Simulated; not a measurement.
NiTe2 (Melonite):

```
CELL_PARAMETERS angstrom
3.86100 0.00000 0.00000
-1.93050 3.34372 0.00000
0.00000 0.00000 5.29700
ATOMIC_POSITIONS crystal
Te 0.66667 0.33333 0.75000
Te 0.33333 0.66667 0.25000
Ni 0.00000 0.00000 0.00000
```

Alike in all runs: program unnamed; functional PBEsol; potentials or basis built-in PAW; cutoff 420 eV (not typed: the program's choice for these potentials); k mesh 7 × 7 × 4; occupations fermi-dirac, width 0.05 eV.

Starts and where they ended:

```tsv
start	free energy over the lowest (meV/atom)	net moment (μB)	site or absolute moments (μB)	gap
collinear spin, ferromagnetic start of up to 1.5 μB; fixed moment 1.5	172.4	1.50	Te +0.21; Ni +0.61	-
collinear spin, ferromagnetic start of up to 1.2 μB; fixed moment 1.2	113.2	1.20	Te +0.16; Ni +0.51	-
collinear spin, ferromagnetic start of up to 1 μB; fixed moment 1	81.0	1.00	Te +0.13; Ni +0.44	-
collinear spin, ferromagnetic start of up to 2 μB; fixed moment 2	306.1	2.00	Te +0.28; Ni +0.79	-
collinear spin, ferromagnetic start of up to 0.8 μB; fixed moment 0.8	53.9	0.80	Te +0.10; Ni +0.37	-
collinear spin, ferromagnetic start of up to 0.2 μB; fixed moment 0.2	4.4	0.20	Te +0.02; Ni +0.10	-
collinear spin, program default start; fixed moment 0	0.0	0.00	-	-
collinear spin, ferromagnetic start of up to 0.5 μB; fixed moment 0.5	23.0	0.50	Te +0.06; Ni +0.25	-
```

All polarised runs hold their moment fixed, so the table maps the energy against it. A still lower state may exist.

Caveats: the total moment is fixed, so each spin has its own Fermi level; a cell with one magnetic atom can't hold antiferromagnetic order, which such compounds often take (some runs).

Run times: 8 timed runs behind this (PBEsol single point; inputs of 3 atoms) needed 2.2 to 7.6 s of wall time each (median 5.3 s), on 2 threads of Arm Neoverse V2. Launch command: `dft run input.yaml --threads 2 --pin off --max-ram 5632MiB --backend cpu --events-out ev --progress --plain --runs-dir out`. The hosts were shared with other jobs. The program was a development build.
